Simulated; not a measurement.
Runs of the program on BaFeO3. The structure is cubic, space group Pm-3m (No. 221). The conventional cell has a = 4.020 Å, b = 4.020 Å, c = 4.020 Å, α = 90.00°, β = 90.00°, γ = 90.00°. Around Ba (site symmetry m-3m) lie 12 O at 2.84 Å. Fe (site symmetry m-3m) is surrounded by 6 O at 2.01 Å. Around O (site symmetry 4/mmm) lie 2 Fe at 2.01 Å.

```tsv
task	level	spin	cell	k mesh	points for each segment of the path	gap on the mesh (eV)	pressure (GPa)	moment (μB)	relaxed volume (Å³/atom)
band structure	RPBE	collinear, ferromagnetic start	as given	7 × 7 × 7	14	none	-1.5	3.87	-
band structure	revPBE	collinear, ferromagnetic start	as given	7 × 7 × 7	14	none	(c)	3.87	-
relaxation of cell and atoms	BLYP+D3(BJ)	collinear, ferromagnetic start	relaxed	7 × 7 × 7	-	-	0.0	3.79	12.39
relaxation of cell and atoms	revPBE	collinear, ferromagnetic start	relaxed	7 × 7 × 7	-	-	0.0	3.86	(b)
relaxation of cell and atoms	revPBE+D4	collinear, ferromagnetic start	relaxed	7 × 7 × 7	-	-	0.0	(a)	12.26
relaxation of cell and atoms	BLYP+D4	collinear, ferromagnetic start	relaxed	7 × 7 × 7	-	none	0.0	3.80	12.48
relaxation of cell and atoms	RPBE	collinear, ferromagnetic start	relaxed	7 × 7 × 7	-	none	0.0	3.87	12.84
relaxation of cell and atoms	PBEsol	collinear, ferromagnetic start	relaxed	7 × 7 × 7	-	-	0.0	3.76	11.82
band structure	PBEsol	non-collinear, ferromagnetic start, SOC	as given	5 × 5 × 5	14	none	-12.6	3.75	-
```

Alike in all rows: potentials or basis built-in PAW; cutoff (eV) 420; smearing fermi-dirac 0.05 eV.

**Question.** Fill in the values left out.

**Answer.** (a) 3.83; (b) 12.72; (c) -2.7.

Caveats: a cell with one magnetic atom can't hold antiferromagnetic order, which such compounds often take; the PAW data sets come from PBE, with cores solved anew for the run's functional, which leaves a small shift of forces and pressure; the plane-wave basis is chosen anew once the cell has moved, so the energies of steps on either side of that aren't comparable (some runs); semilocal functionals often make such compounds metallic where correlation or magnetic order opens a gap, which also shifts bond lengths (some runs); spin-orbit coupling is left out, which moves the levels of the heavy elements (some runs); pairwise dispersion overbinds metals, which lowers pressure and volume (some runs); the thresholds are loose for stress (some runs).

A k mesh can miss the band edges, and rows without SOC leave out spin-orbit coupling on Ba.

A gap of «none» marks a metal or a gap under the smearing width.

Runs at the PBE level aren't shown here.

Timing: 9 timed runs behind this (inputs of 5 atoms) needed 4 to 29 s of wall time each (median 6.7 s), on 2 threads of AMD EPYC 9R45 (Zen 5). Of these: revPBE band structure, 4 s; revPBE cell relaxation, 6.2 s; RPBE cell relaxation, 6.4 s; revPBE+D4 cell relaxation, 7.2 s; BLYP+D4 cell relaxation, 7.6 s; PBEsol band structure with spin-orbit coupling, 29 s. Launch command: `dft run input.yaml --threads 2 --pin off --max-ram 5632MiB --backend cpu --events-out ev --progress --plain --runs-dir out`. The times give a sense of scale, and aren't a controlled comparison. The hosts were shared with other jobs. The program was a development build.
